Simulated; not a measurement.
A plane-wave DFT run (scalar-relativistic PAW potentials unless the input names others): input and command.

```yaml
crystal:
  lattice:
    - [3.6023963075, -1.929906299, -0.0245723773]
    - [3.6023963075, 1.929906299, -0.0245723773]
    - [-0.6143708477, 0.0, 10.364145338]
  atoms:
    - { symbol: "Y", position: [0.1441849457, 0.1441849457, 0.1332391577] }
    - { symbol: "Y", position: [0.8558150543, 0.8558150543, 0.8667608423] }
    - { symbol: C, position: [0.4232408045, 0.4232408045, 0.0318704381] }
    - { symbol: C, position: [0.5767591955, 0.5767591955, 0.9681295619] }
    - { symbol: I, position: [0.1733688409, 0.1733688409, 0.6648910173] }
    - { symbol: I, position: [0.8266311591, 0.8266311591, 0.3351089827] }
basis:
  ecutwfc: 420
kpoints:
  mp_grid: { grid: [10, 10, 4] }
hamiltonian:
  xc: pbe
  dispersion: d3bj
scf:
  occupations: { method: gaussian, width: 5.0 }
  max_iter: 100
output:
  forces: true
  eigenvalues: true
  stress: true
```

```bash
dft run input.yaml --threads 2 --pin off --max-ram 5120MiB --backend cpu --events-out ev --progress --plain --runs-dir out
```

Abridged log:
```
band count auto-derived: 84 (N_el = 64.0; filled up to band 32; 39 by the electrons, moments and atoms)
Pseudopotentials: kind: paw
Pseudopotential: Y, paw, valence charge 11, recommended cutoff 420 eV (normal)
Pseudopotential: C, paw, valence charge 4, recommended cutoff 420 eV (normal)
Pseudopotential: I, paw, valence charge 17, recommended cutoff 420 eV (normal)
Functional definition: PBE
Crystal: 6 atoms, lattice volume = 144.051 Å³
Basis set: ecut = 420 eV, 2829 PW (Γ), exchange–correlation on 60×60×144 points (8 copies of the dense FFT grid, shifted against one another)
Bands: 84, of which v1, the nominal top of the filled ones, is band 32 counted from 1 (31 counted from 0)
Symmetry: 4 space group operations
Space group: C2/m (ITA 12), of the structure as read, at distance tolerance 5.2e-5 Å
k-points: 117 of 400
Initial density: superposition of atomic densities (neutral atoms: chi_scale 0, normalization atom), corrected by the library's trained network
Initial wavefunctions: pseudopotential atomic-orbital guess
Functional: x = pbe(κ = 0.804, μ = 0.21951497), c = pbe(β = 0.06672455)
SCF iter   1: F=—  HF=-23247.984505 eV  |F-HF|=—  |Δ(HF+E_count)|=         —  Δρ=3.31e-2  dr2=7.64e0  ethr=1.77e-3  ⟨swp⟩=9.2  Hψ=62530  notcnv=0
SCF iter   2: F=—  HF=-23246.770638 eV  |F-HF|=—  |Δ(HF+E_count)|=    1.21e0  Δρ=7.44e-3  dr2=7.78e-2  ethr=1.77e-3  ⟨swp⟩=2.0  Hψ=16180  notcnv=0
SCF iter   3: F=—  HF=-23246.771268 eV  |F-HF|=—  |Δ(HF+E_count)|=   6.30e-4  Δρ=3.39e-3  dr2=3.13e-2  ethr=1.22e-4  ⟨swp⟩=2.9  Hψ=15594  notcnv=0
SCF iter   4: F=—  HF=-23246.765115 eV  |F-HF|=—  |Δ(HF+E_count)|=   6.15e-3  Δρ=1.28e-3  dr2=3.08e-3  ethr=4.88e-5  ⟨swp⟩=2.9  Hψ=14365  notcnv=0
SCF iter   5: F=—  HF=-23246.764272 eV  |F-HF|=—  |Δ(HF+E_count)|=   8.43e-4  Δρ=2.18e-4  dr2=8.17e-5  ethr=4.82e-6  ⟨swp⟩=2.0  Hψ=14761  notcnv=0
SCF iter   6: F=—  HF=-23246.764286 eV  |F-HF|=—  |Δ(HF+E_count)|=   1.45e-5  Δρ=6.73e-5  dr2=1.15e-5  ethr=1.28e-7  ⟨swp⟩=2.9  Hψ=17252  notcnv=0
SCF iter   7: F=—  HF=-23246.764285 eV  |F-HF|=—  |Δ(HF+E_count)|=   8.77e-7  Δρ=1.68e-5  dr2=5.03e-7  ethr=1.80e-8  ⟨swp⟩=2.0  Hψ=15747  notcnv=0
SCF iter   8: F=-23246.764285 eV  HF=-23246.764285 eV  |F-HF|=5.23e-9  |Δ(HF+E_count)|=   1.74e-7  Δρ=4.08e-6  dr2=2.30e-8  ethr=1.56e-10  ⟨swp⟩=9.8  Hψ=46892  notcnv=0
SCF 1 converged in 8 iterations: F = -23246.764285 eV  dr2 = 2.30e-8
SCF converged after 8 iterations
Free energy (F): -23246.764285 eV
Harris-Foulkes:  -23246.764285 eV  (|F-HF|=5.23e-9)
Internal energy: -23210.745544 eV  (E = F + TS)
E sigma→0 (E₀):  -23228.754915 eV
Entropy (-TS):   -36.018741 eV (-6003.124 meV/atom)
Fermi energy:    9.290594 eV
  E_disp       = -1.790040  (pairwise vdW)
--- Forces (eV/Å), atoms counted from 1 ---
  atom   1  Y     -0.58178371     0.00000000     0.03707420
  atom   2  Y      0.58178371     0.00000000    -0.03707420
  atom   3  C     -1.44161584     0.00000000     1.11799972
  atom   4  C      1.44161584     0.00000000    -1.11799972
  atom   5  I     -0.20620216     0.00000000    -1.46334841
  atom   6  I      0.20620216     0.00000000     1.46334841
--- Stress (GPa, compression-positive) ---
       15.262963       0.000000      -1.357589
        0.000000      10.442984       0.000000
       -1.357589       0.000000      13.904761
  P = ⅓ Tr σ = 13.2036 GPa (132.036 kbar)
```

Question: What should be changed?

Answer: The fault is a smearing of electronvolts (scf.occupations: {"method": "gaussian", "width": 0.1} → {"method": "gaussian", "width": 5.0}, the first being the value of the sound run). Setting it back cures it. The run converged all the same, with an energy at zero smearing 550 meV/atom above the reference's, pressure 13.20 GPa, largest force 1.824 eV/Å, no gap on the mesh, so convergence alone doesn't show that an input is right. A reference run on usual settings, whose relaxation ended at this geometry, converged, and the end of its own relaxation has pressure 0.02 GPa, largest force 0.005 eV/Å, no gap on the mesh.

Time: 20 s on 2 threads of Intel(R) Xeon(R) 6975P-C (Granite Rapids), with other jobs on the host, peak memory 1.2 GiB.